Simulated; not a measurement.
Input and command of a plane-wave DFT calculation:

```yaml
crystal:
  lattice:
    - [3.9698624762, 0.0, 0.0]
    - [0.0, 5.6142516166, 0.0]
    - [0.0, 0.0, 24.8249403289]
  atoms:
    - { symbol: O, position: [0.5, 0.2499983736, 0.3021155298] }
    - { symbol: O, position: [0.5, 0.7499983736, 0.3021155298] }
    - { symbol: Ba, position: [0.0, 0.4999967472, 0.3586539499] }
    - { symbol: Ti, position: [0.5, 0.9999967472, 0.3586539499] }
    - { symbol: O, position: [0.0, 0.9999967472, 0.3586539499] }
    - { symbol: O, position: [0.5, 0.7499951208, 0.4151923699] }
    - { symbol: O, position: [0.5, 0.2499951208, 0.4151923699] }
    - { symbol: Ba, position: [0.0, 0.9999934944, 0.47173079] }
    - { symbol: Ti, position: [0.5, 0.4999934944, 0.47173079] }
    - { symbol: O, position: [0.0, 0.4999934944, 0.47173079] }
    - { symbol: O, position: [0.5, 0.249991868, 0.52826921] }
    - { symbol: O, position: [0.5, 0.749991868, 0.52826921] }
    - { symbol: Ba, position: [0.0, 0.4999902416, 0.5848076301] }
    - { symbol: Ti, position: [0.5, 0.9999902416, 0.5848076301] }
    - { symbol: O, position: [0.0, 0.9999902416, 0.5848076301] }
    - { symbol: O, position: [0.5, 0.7499886152, 0.6413460501] }
    - { symbol: O, position: [0.5, 0.2499886152, 0.6413460501] }
    - { symbol: Ba, position: [0.0, 0.9999869888, 0.6978844702] }
    - { symbol: Ti, position: [0.5, 0.4999869888, 0.6978844702] }
    - { symbol: O, position: [0.0, 0.4999869888, 0.6978844702] }
basis:
  ecutwfc: 420
kpoints:
  mp_grid: { grid: [7, 5, 1] }
hamiltonian:
  xc: pbesol
scf:
  occupations: { method: gaussian, width: 0.05 }
output:
  forces: true
  stress: true
  eigenvalues: true
  write_density: true
  write_potential: true
  elf: true
  volumetric_format: npy
efield:
  axis: 3
  dipole_correction: true
  ramp_width: 0.04
```

```bash
dft run input.yaml --threads 2 --pin off --max-ram 5120MiB --backend cpu --events-out ev --progress --plain --runs-dir out
```

Processor: Arm Neoverse V1, 2 threads, on a host shared with other jobs.

Problem. Estimate time, memory and problem size.

Solution. About 120 s on 2 threads of Arm Neoverse V1, on a shared host, peak memory 1.2 GiB. It solves 100 bands at 12 k points (the mesh reduced by symmetry) with about 10805 plane waves, in 21 SCF iterations.
